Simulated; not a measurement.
# BiBrO (P4/nmm): a series of runs

The runs below take BiBrO through relaxation of cell and atoms, single point, with revPBE+D4, BLYP+D3(BJ), BLYP+D4, PBE.

All numbers are computed with an electronic-structure code; they aren't measurements. Logs are shortened: lines on timing, memory, paths and dates and some standing lists are left out, and cuts for length are marked.

## (1) The structure

The structure is tetragonal, space group P4/nmm (No. 129). Conventional cell: a = 3.916 Å, b = 3.916 Å, c = 8.077 Å, α = 90.00°, β = 90.00°, γ = 90.00°. Bi (site symmetry 4mm) is surrounded by 4 O at 2.32 Å. Around Br (site symmetry 4mm) lie 4 Bi at 3.18 Å and 4 O at 3.42 Å. O (site symmetry -4m2) has 4 Bi at 2.32 Å as nearest neighbours.

## (2) Relaxation of cell and atoms, revPBE+D4

input.yaml reads:

```yaml
crystal:
  lattice:
    - [3.916, 0.0, 0.0]
    - [0.0, 3.916, 0.0]
    - [0.0, 0.0, 8.077]
  atoms:
    - { symbol: Bi, position: [0.5, 0.0, 0.846] }
    - { symbol: Bi, position: [0.0, 0.5, 0.154] }
    - { symbol: Br, position: [0.5, 0.0, 0.347] }
    - { symbol: Br, position: [0.0, 0.5, 0.653] }
    - { symbol: O, position: [0.5, 0.5, 0.0] }
    - { symbol: O, position: [0.0, 0.0, 0.0] }
hamiltonian:
  xc: revpbe
  pseudopotentials: { kind: paw }
  dispersion: d4
kpoints:
  mp_grid: { grid: [7, 7, 4] }
scf:
  occupations: { method: fermi_dirac, width: 0.05 }
output:
  forces: true
  stress: true
relax:
  f_tol: 0.01
  max_steps: 40
  cell: { stress_tol: 0.05 }
```

Potentials or basis: built-in PAW.

Run with:

```bash
dft run input.yaml --threads 2 --pin off --max-ram 5632MiB --backend cpu --events-out ev --progress --plain --runs-dir out
```

Log:

```text
Warning: RAYON_NUM_THREADS=2 ignored (pool sized by the plan → 2); use --threads N
Engine: dft, x86_64-unknown-linux-gnu
Pseudopotentials: kind: paw
Pseudopotential: Bi, paw, valence charge 15, recommended cutoff 420 eV (normal), Bi.paw
Pseudopotential: Br, paw, valence charge 7, recommended cutoff 420 eV (normal), Br.paw
Pseudopotential: O, paw, valence charge 6, recommended cutoff 420 eV (normal), O.paw
Functional definition: revPBE
  parameter kappa = 1.245
  parameter beta = 0.06672455060314922
  exchange = pbe_x(kappa = kappa, mu = beta*pi^2/3)
  correlation = pbe_c(beta = beta)
Crystal: 6 atoms, lattice volume = 123.861 Å³
Basis set: ecut = 420 eV, 2419 PW (Γ), exchange–correlation on 54×54×108 points (8 copies of the dense FFT grid, shifted against one another)
Bands: 34, of which v1, the nominal top of the filled ones, is band 28 counted from 1 (27 counted from 0)
Symmetry: 16 space group operations
Space group: P4/nmm (ITA 129), of the structure as read, at distance tolerance 5.0e-5 Å
k-points: 30 of 196
Non-local potential: Bi, projectors of the file, l = 0: 2, l = 1: 2, l = 2: 2, l = 3: 2
Non-local potential: Br, projectors of the file, l = 0: 2, l = 1: 2, l = 2: 2
Non-local potential: O, projectors of the file, l = 0: 2, l = 1: 2, l = 2: 1
PAW form: soft (Blöchl's): semilocal exchange-correlation on the pseudo side does not see the compensation charge
PAW frozen core: Bi, regenerated for the run's functional, and the local potential with it (the file was generated under x = pbe(κ = 0.804, μ = 0.2195149727645171), c = pbe(β = 0.06672455060314922))
PAW frozen core: Br, regenerated for the run's functional, and the local potential with it (the file was generated under x = pbe(κ = 0.804, μ = 0.2195149727645171), c = pbe(β = 0.06672455060314922))
PAW frozen core: O, regenerated for the run's functional, and the local potential with it (the file was generated under x = pbe(κ = 0.804, μ = 0.2195149727645171), c = pbe(β = 0.06672455060314922))
PAW one-centre angular grid: Bi, 590 points (default); XC on 64 Gauss nodes
PAW one-centre angular grid: Br, 110 points (default); XC on 64 Gauss nodes
PAW one-centre angular grid: O, 110 points (default); XC on 64 Gauss nodes
Initial density: superposition of atomic densities (neutral atoms: chi_scale 0, normalization atom), corrected by the library's trained network
Initial wavefunctions: pseudopotential atomic-orbital guess
Functional: x = revpbe(κ = 1.245, μ = 0.2195149727645171), c = pbe(β = 0.06672455060314922)
SCF iter   1: F=—  HF=-31533.100367 eV  |F-HF|=—  |Δ(HF+E_count)|=         —  Δρ=2.44e-3  dr2=6.75e-3  ethr=1.77e-3  ⟨swp⟩=6.9  Hψ=4739  notcnv=0
preconditioner: auto → Resta (q_TF=auto, 2.390 Å⁻¹)  ε∞=3.3  [insulator: Δε(μ)=2.243 eV  Ē_g=16.558 eV  σ=0.050 eV  W_gap=1.00  n_scr=30 (ndim 8)  ℏωp=25.0 eV  f_vac=0.002  D(μ)=0.00/eV (n_scr^D=0)  ε∞_Penn≈3.3]
SCF iter   2: F=—  HF=-31533.099603 eV  |F-HF|=—  |Δ(HF+E_count)|=   7.64e-4  Δρ=1.30e-3  dr2=2.37e-3  ethr=1.21e-5  ⟨swp⟩=3.0  Hψ=2276  notcnv=0  defer=4
SCF iter   3: F=—  HF=-31533.100244 eV  |F-HF|=—  |Δ(HF+E_count)|=   6.41e-4  Δρ=3.40e-4  dr2=1.21e-4  ethr=4.24e-6  ⟨swp⟩=2.0  Hψ=1330  notcnv=0  defer=4
SCF iter   4: F=—  HF=-31533.100281 eV  |F-HF|=—  |Δ(HF+E_count)|=   3.72e-5  Δρ=1.14e-4  dr2=1.84e-5  ethr=2.16e-7  ⟨swp⟩=2.9  Hψ=1843  notcnv=0  defer=4
SCF iter   5: F=—  HF=-31533.100259 eV  |F-HF|=—  |Δ(HF+E_count)|=   2.20e-5  Δρ=2.00e-5  dr2=7.00e-7  ethr=3.28e-8  ⟨swp⟩=2.0  Hψ=1473  notcnv=0  defer=4
SCF iter   6: F=-31533.100260 eV  HF=-31533.100260 eV  |F-HF|=2.62e-8  |Δ(HF+E_count)|=   1.16e-6  Δρ=5.95e-6  dr2=6.36e-8  ethr=1.79e-10  ⟨swp⟩=6.0  Hψ=4352  notcnv=0
SCF 1 converged in 6 iterations: F = -31533.100260 eV  dr2 = 6.36e-8
relax step   1: F+E_penalty+E_count = -31533.10026046 eV  Δ(F+E_penalty+E_count) = +0.000e0 eV  max|allowed force component| = 4.451e-1 eV/Å  Δτ_max = 0.0000 Å  P = +1.338 GPa  Ω = 123.861 Å³  (6 SCF iters, dr2 threshold 1.00e-7 eV, accepted)
Crystal: 6 atoms, lattice volume = 124.884 Å³
Basis set: ecut = 420 eV, 2451 PW (Γ), exchange–correlation on 54×54×108 points (8 copies of the dense FFT grid, shifted against one another)
Initial density: handed on by an earlier stage of this run
Initial wavefunctions: those handed on with the density
iter 1 solved again at ethr=2.64e-5 eV; its pass at ethr=3.10e-3 eV (dr2=1.48e-2 eV) is discarded
SCF iter   1: F=—  HF=-31533.105071 eV  |F-HF|=—  |Δ(HF+E_count)|=         —  Δρ=4.24e-3  dr2=1.43e-2  ethr=2.64e-5  ⟨swp⟩=1.9  Hψ=5270  notcnv=0
preconditioner: auto → Resta (q_TF=auto, 2.387 Å⁻¹)  ε∞=3.3  [insulator: Δε(μ)=2.244 eV  Ē_g=16.381 eV  σ=0.050 eV  W_gap=1.00  n_scr=30 (ndim 8)  ℏωp=24.9 eV  f_vac=0.004  D(μ)=0.00/eV (n_scr^D=0)  ε∞_Penn≈3.3]
SCF iter   2: F=—  HF=-31533.102566 eV  |F-HF|=—  |Δ(HF+E_count)|=   2.50e-3  Δρ=1.96e-3  dr2=3.13e-3  ethr=2.56e-5  ⟨swp⟩=2.2  Hψ=1847  notcnv=0
SCF iter   3: F=—  HF=-31533.102445 eV  |F-HF|=—  |Δ(HF+E_count)|=   1.21e-4  Δρ=4.40e-4  dr2=2.20e-4  ethr=5.59e-6  ⟨swp⟩=3.0  Hψ=1975  notcnv=0
SCF iter   4: F=—  HF=-31533.102480 eV  |F-HF|=—  |Δ(HF+E_count)|=   3.48e-5  Δρ=6.95e-5  dr2=5.53e-6  ethr=3.92e-7  ⟨swp⟩=2.1  Hψ=1580  notcnv=0
iter 5 did not close the SCF: its close was put off for the readings that it lacked (scf_convergence_deferred on its scf_iter line)
[... 69 lines left out ...]
SCF iter   5: F=-31533.115417 eV  HF=-31533.115417 eV  |F-HF|=3.24e-10  |Δ(HF+E_count)|=   8.63e-9  Δρ=7.21e-7  dr2=5.54e-10  ethr=1.25e-11  ⟨swp⟩=3.0  Hψ=2140  notcnv=0
SCF iter   6: F=-31533.115417 eV  HF=-31533.115417 eV  |F-HF|=0.00e0  |Δ(HF+E_count)|=  4.87e-10  Δρ=1.52e-7  dr2=2.53e-11  ethr=1.00e-12  ⟨swp⟩=2.2  Hψ=3450  notcnv=0
SCF 7 converged in 6 iterations: F = -31533.115417 eV  dr2 = 2.53e-11
relax step   7: F+E_penalty+E_count = -31533.11541719 eV  Δ(F+E_penalty+E_count) = -2.028e-4 eV  max|allowed force component| = 2.277e-3 eV/Å  Δτ_max = 0.0028 Å  P = +0.008 GPa  Ω = 123.992 Å³  energy of the carried Pulay correction = +1.503e-4 eV  (6 SCF iters, dr2 threshold 7.97e-9 eV, accepted)
iter 1 solved again at ethr=3.65e-7 eV; its pass at ethr=3.10e-3 eV (dr2=2.04e-4 eV) is discarded
SCF iter   1: F=—  HF=-31533.115234 eV  |F-HF|=—  |Δ(HF+E_count)|=         —  Δρ=2.04e-5  dr2=2.11e-8  ethr=3.65e-7  ⟨swp⟩=4.2  Hψ=8001  notcnv=0
eigensolver tolerance schedule: the retry pair's looser diagonalisation over-reported the residual by 9674.37 of it (diagonalisation noise at an unbounded share of the residual, at the tolerance the schedule requests for it); recorded, not acted on — ethr = c·dr2/N_el stays at c = 1.0e-1
preconditioner: auto → Resta (q_TF=auto, 2.390 Å⁻¹)  ε∞=3.3  [insulator: Δε(μ)=2.209 eV  Ē_g=16.452 eV  σ=0.050 eV  W_gap=1.00  n_scr=38 (ndim 8)  ℏωp=25.0 eV  f_vac=0.003  D(μ)=0.00/eV (n_scr^D=0)  ε∞_Penn≈3.3]
SCF iter   2: F=—  HF=-31533.115243 eV  |F-HF|=—  |Δ(HF+E_count)|=   8.83e-6  Δρ=1.01e-5  dr2=4.38e-9  ethr=3.77e-11  ⟨swp⟩=4.1  Hψ=2683  notcnv=0
SCF iter   3: F=—  HF=-31533.115245 eV  |F-HF|=—  |Δ(HF+E_count)|=   1.96e-6  Δρ=1.11e-6  dr2=2.90e-10  ethr=7.81e-12  ⟨swp⟩=2.1  Hψ=1564  notcnv=0
iter 4 did not close the SCF: its close was put off for the readings that it lacked (scf_convergence_deferred on its scf_iter line)
SCF iter   4: F=-31533.115245 eV  HF=-31533.115245 eV  |F-HF|=5.86e-10  |Δ(HF+E_count)|=   1.56e-8  Δρ=2.95e-7  dr2=2.74e-11  ethr=1.00e-12  ⟨swp⟩=2.7  Hψ=1625  notcnv=0
iter 5 did not close the SCF: its close was put off for the readings that it lacked (scf_convergence_deferred on its scf_iter line)
SCF iter   5: F=-31533.115245 eV  HF=-31533.115245 eV  |F-HF|=0.00e0  |Δ(HF+E_count)|=  5.86e-10  Δρ=4.30e-8  dr2=8.86e-13  ethr=1.00e-12  ⟨swp⟩=1.0  Hψ=1020  notcnv=0
iter 6 did not close the SCF: its close was put off for the readings that it lacked (scf_convergence_deferred on its scf_iter line)
SCF iter   6: F=-31533.115245 eV  HF=-31533.115245 eV  |F-HF|=7.28e-12  |Δ(HF+E_count)|=  1.09e-11  Δρ=7.18e-9  dr2=4.55e-14  ethr=1.00e-12  ⟨swp⟩=1.0  Hψ=1020  notcnv=0
iter 7 did not close the SCF: its close was put off for the readings that it lacked (scf_convergence_deferred on its scf_iter line)
SCF iter   7: F=-31533.115245 eV  HF=-31533.115245 eV  |F-HF|=7.28e-12  |Δ(HF+E_count)|=    0.00e0  Δρ=2.25e-9  dr2=4.07e-15  ethr=1.00e-12  ⟨swp⟩=1.0  Hψ=1020  notcnv=0
SCF iter   8: F=-31533.115245 eV  HF=-31533.115245 eV  |F-HF|=1.09e-11  |Δ(HF+E_count)|=  3.64e-12  Δρ=7.52e-10  dr2=2.67e-16  ethr=1.00e-12  ⟨swp⟩=2.1  Hψ=2592  notcnv=0
SCF 8 converged in 8 iterations: F = -31533.115245 eV  dr2 = 2.67e-16
relax step   8: F+E_penalty+E_count = -31533.11524495 eV  Δ(F+E_penalty+E_count) = +1.722e-4 eV  max|allowed force component| = 2.267e-3 eV/Å  Δτ_max = 0.0000 Å  P = +0.006 GPa  Ω = 123.992 Å³  stress off target by 1.34e-2 GPa  SCF on the basis re-selected at this cell (its energy is not comparable with the rows above)  (8 SCF iters)
basis re-selected at this cell: Δ(F+E_penalty+E_count) = +1.722e-4 eV, ΔP = -0.002 GPa vs the last step (what re-selecting the basis moved, of the pressure what is left beyond the Pulay correction that the steps carried, after the strain that the cell walked since its last selection, with what the two solves' SCF thresholds leave and, on support functions, any second-order correction that the steps lacked; it is no measure of the basis error at this ecutwfc). This SCF's stress stands 1.34e-2 GPa from its target on what of the cell is left free (relax.cell.stress_tol is 5.00e-2 GPa) and its largest allowed force component is 2.27e-3 eV/Å (relax.f_tol is 1.00e-2 eV/Å): within both
SCF converged after 8 iterations
Free energy (F): -31533.115245 eV
Harris-Foulkes:  -31533.115245 eV  (|F-HF|=1.09e-11)
Internal energy: -31533.115245 eV  (E = F + TS)
E sigma→0 (E₀):  -31533.115245 eV
Fermi energy:    8.854985 eV
--- Per-component energies (eV) ---
  E_band       = -217.848395
  E_kinetic    = 1219.890076
  E_local      = -5292.371594  (includes V_loc(G=0)·N_el)
  E_nonlocal   = 1363.529511
  E_hartree    = 1921.726949
  E_xc         = -983.568899
  E_vxc        = -686.713748  (∫ρ·V_xc dr)
  E_paw        = -26167.489628  (= ΣΔE_a)
  E_vpaw       = -665.640522  (= ΣTr[D̂ρ^β])
  E_aug_tail   = 0.003984  (compensation charges beyond the density's cutoff)
  E_ewald      = -3591.160206
  E_disp       = -3.641310  (pairwise vdW)
  E_core_change = -0.034129  (= ΣΔE_core)
  E_smearing   = -0.000000  (= −TS)
  E_closure    = -0.000000  (closes the sum)
  Σ components = -31533.115245   (vs F -31533.115245, Δ=0.00e0)
--- Forces (eV/Å), atoms counted from 1 ---
  atom   1  Bi    -0.00000000    -0.00000000    -0.00181322
  atom   2  Bi     0.00000000     0.00000000     0.00181322
  atom   3  Br     0.00000000     0.00000000    -0.00226684
  atom   4  Br    -0.00000000    -0.00000000     0.00226684
  atom   5  O     -0.00000000    -0.00000000    -0.00000000
  atom   6  O      0.00000000     0.00000000     0.00000000
  max |Σ_I F_I| component: 4.34e-19 eV/Å
--- Stress (GPa, compression-positive) ---
        0.013382       0.000000       0.000000
        0.000000       0.013382      -0.000000
        0.000000      -0.000000      -0.007517
  P = ⅓ Tr σ = 0.0064 GPa (0.064 kbar)
--- Relaxed structure (6 steps of the walk, 6 accepted, 2 SCFs on fresh bases) ---
  F+E_penalty+E_count = -31533.11524495 eV   max|allowed force component| = 2.267e-3 eV/Å   (the final SCF, on the basis selected at the relaxed cell)
  cell:  # Å, volume = 123.9921 Å³
    - [3.939565935269472, -5.366410643163187e-34, 6.051987333258924e-34]
    - [-5.366410643163187e-34, 3.939565935269472, -1.891246041643414e-34]
    - [1.0922283957964962e-33, -3.900815699273201e-34, 7.989090636992583]
  atoms:
    - { symbol: Bi, position: [0.5, 1.6393683557943787e-35, 0.8422093042421291] }
    - { symbol: Bi, position: [-2.827910413745303e-34, 0.5, 0.15779069575787083] }
    - { symbol: Br, position: [0.5, -5.737789245280326e-35, 0.348859145323791] }
    - { symbol: Br, position: [-5.425284652457021e-34, 0.5, 0.6511408546762089] }
    - { symbol: O, position: [0.5, 0.5, -1.4318216136162726e-19] }
    - { symbol: O, position: [5.3638083391147325e-34, 1.6393683557943782e-35, -1.4318216136162919e-19] }
```

Wall time 22 s (2 threads of Intel Xeon 6975P-C (Granite Rapids), shared host); peak memory 0.5 GiB.

Results:

```yaml
Free_energy: -31533.1152 eV
Relaxed_volume: 20.67 Å³/atom
Relaxed_cell: a = 3.940 Å, b = 3.940 Å, c = 7.989 Å, α = 90.00°, β = 90.00°, γ = 90.00°
Space_group_after_relaxing_to_0.05_Å: P4/nmm (No. 129)
Energy_gained_by_relaxing: 2.5 meV/atom
Ionic_steps: 8
Pressure_after_relaxing: 0.0 GPa
Band_gap_on_the_k_mesh: 2.21 eV
```

Forces in eV/Å, atoms in the order of the input:
```
Bi   0.000  0.000 -0.002
Bi   0.000  0.000  0.002
Br   0.000  0.000 -0.002
Br   0.000  0.000  0.002
O    0.000  0.000  0.000
O    0.000  0.000  0.000
```

The path:
```csv
step,energy change (eV),largest force (eV/Å),volume (Å³)
1,0.0000,0.4451,123.86
2,-0.0022,0.4334,124.88
3,-0.0134,0.0088,124.72
4,-0.0141,0.0053,124.41
5,-0.0146,0.0049,124.11
6,-0.0150,0.0049,124.11
7,-0.0152,0.0023,123.99
8,-0.0150,0.0023,123.99
```

Final structure:
```
Bi Br O
1.0
     3.93957    0.00000    0.00000
     0.00000    3.93957    0.00000
     0.00000    0.00000    7.98909
Bi Br O
2 2 2
Cartesian
  1.9698 0.0000 6.7285
  0.0000 1.9698 1.2606
  1.9698 0.0000 2.7871
  0.0000 1.9698 5.2020
  1.9698 1.9698 0.0000
  0.0000 0.0000 0.0000
```

Caveat: odd divisions of the mesh miss points on the zone boundary, where band edges often lie, so the gap on the mesh can be too wide; the plane-wave basis is chosen anew once the cell has moved, so the energies of steps on either side of that aren't comparable; spin-orbit coupling is left out, which as a rule narrows the gap of such compounds by several tenths of an eV; the PAW data sets come from PBE, with cores solved anew for the run's functional, which leaves a small shift of forces and pressure. A k mesh can miss the band edges.

## (3) Relaxation of cell and atoms, BLYP+D3(BJ)

input.yaml, as its differences from that of step 2:

```diff
@@ -13,5 +13,5 @@
 hamiltonian:
-  xc: revpbe
+  xc: blyp
   pseudopotentials: { kind: paw }
-  dispersion: d4
+  dispersion: d3bj
 kpoints:
```

Potentials or basis: built-in PAW.

Run with:

```bash
dft run input.yaml --threads 2 --pin off --max-ram 5632MiB --backend cpu --events-out ev --progress --plain --runs-dir out
```

It took 24 s on 2 threads of Intel Xeon 6975P-C (Granite Rapids), shared host; peak memory 0.5 GiB.

It converged, with:

```yaml
Free_energy: -31584.4334 eV
Relaxed_volume: 20.92 Å³/atom
Relaxed_cell: a = 3.960 Å, b = 3.960 Å, c = 8.005 Å, α = 90.00°, β = 90.00°, γ = 90.00°
Space_group_after_relaxing_to_0.05_Å: P4/nmm (No. 129)
Energy_gained_by_relaxing: 7.7 meV/atom
Ionic_steps: 7
Pressure_after_relaxing: 0.0 GPa
Band_gap_on_the_k_mesh: 2.23 eV
```

Forces in eV/Å, atoms in the order of the input:
```
Bi   0.000  0.000 -0.002
Bi   0.000  0.000  0.002
Br   0.000  0.000 -0.002
Br   0.000  0.000  0.002
O    0.000  0.000  0.000
O    0.000  0.000  0.000
```

Stress tensor (GPa, compression positive):
```
 0.04  0.00  0.00
 0.00  0.04  0.00
 0.00  0.00 -0.04
```

Step by step:
| step | energy change (eV) | largest force (eV/Å) | volume (Å³) |
| --- | --- | --- | --- |
| 1 | 0.0000 | 0.6161 | 123.86 |
| 2 | -0.0158 | 0.5161 | 127.41 |
| 3 | -0.0399 | 0.0522 | 126.51 |
| 4 | -0.0428 | 0.0254 | 125.54 |
| 5 | -0.0430 | 0.0042 | 125.56 |
| 6 | -0.0432 | 0.0025 | 125.51 |
| 7 | -0.0464 | 0.0021 | 125.51 |

Final structure:
```
Bi Br O
1.0
     3.95961    0.00000    0.00000
     0.00000    3.95961    0.00000
     0.00000    0.00000    8.00531
Bi Br O
2 2 2
Cartesian
  1.9798 0.0000 6.7363
  0.0000 1.9798 1.2690
  1.9798 0.0000 2.8204
  0.0000 1.9798 5.1849
  1.9798 1.9798 0.0000
  0.0000 0.0000 0.0000
```

Caveat: odd divisions of the mesh miss points on the zone boundary, where band edges often lie, so the gap on the mesh can be too wide; the plane-wave basis is chosen anew once the cell has moved, so the energies of steps on either side of that aren't comparable; spin-orbit coupling is left out, which as a rule narrows the gap of such compounds by several tenths of an eV; the PAW data sets come from PBE, with cores solved anew for the run's functional, which leaves a small shift of forces and pressure. As with any semilocal functional, this BLYP gap is likely too small.

## (4) Relaxation of cell and atoms, BLYP+D4

input.yaml, as its differences from that of step 3:

```diff
@@ -15,3 +15,3 @@
   pseudopotentials: { kind: paw }
-  dispersion: d3bj
+  dispersion: d4
 kpoints:
```

Run with:

```bash
dft run input.yaml --threads 2 --pin off --max-ram 5632MiB --backend cpu --events-out ev --progress --plain --runs-dir out
```

It took 28 s on 2 threads of Intel Xeon 6975P-C (Granite Rapids), shared host; peak memory 0.51 GiB.

It converged, with:

| Quantity | Value |
| --- | --- |
| Free energy | -31584.2319 eV |
| Relaxed volume | 21.21 Å³/atom |
| Relaxed cell | a = 3.964 Å, b = 3.964 Å, c = 8.099 Å, α = 90.00°, β = 90.00°, γ = 90.00° |
| Space group after relaxing (to 0.05 Å) | P4/nmm (No. 129) |
| Energy gained by relaxing | 8.4 meV/atom |
| Ionic steps | 8 |
| Pressure after relaxing | 0.0 GPa |
| Band gap on the k mesh | 2.23 eV |

The path:
```
step  energy change (eV)  largest force (eV/Å)  volume (Å³)
   1              0.0000                0.5869       123.86
   2             -0.0194                0.4463       129.06
   3             -0.0424                0.0435       127.69
   4             -0.0442                0.0216       126.96
   5             -0.0440                0.0015       127.16
   6             -0.0503                0.0005       127.16
   7             -0.0501                0.0013       127.28
   8             -0.0504                0.0013       127.28
```

Final structure:
```
CELL_PARAMETERS angstrom
3.96431 0.00000 0.00000
0.00000 3.96431 0.00000
0.00000 0.00000 8.09877
ATOMIC_POSITIONS crystal
Bi 0.50000 0.00000 0.84343
Bi 0.00000 0.50000 0.15657
Br 0.50000 0.00000 0.34949
Br 0.00000 0.50000 0.65051
O 0.50000 0.50000 0.00000
O 0.00000 0.00000 0.00000
```

Caveat: odd divisions of the mesh miss points on the zone boundary, where band edges often lie, so the gap on the mesh can be too wide; the plane-wave basis is chosen anew once the cell has moved, so the energies of steps on either side of that aren't comparable; spin-orbit coupling is left out, which as a rule narrows the gap of such compounds by several tenths of an eV; the PAW data sets come from PBE, with cores solved anew for the run's functional, which leaves a small shift of forces and pressure.

(Continued in part 2 of 2.)
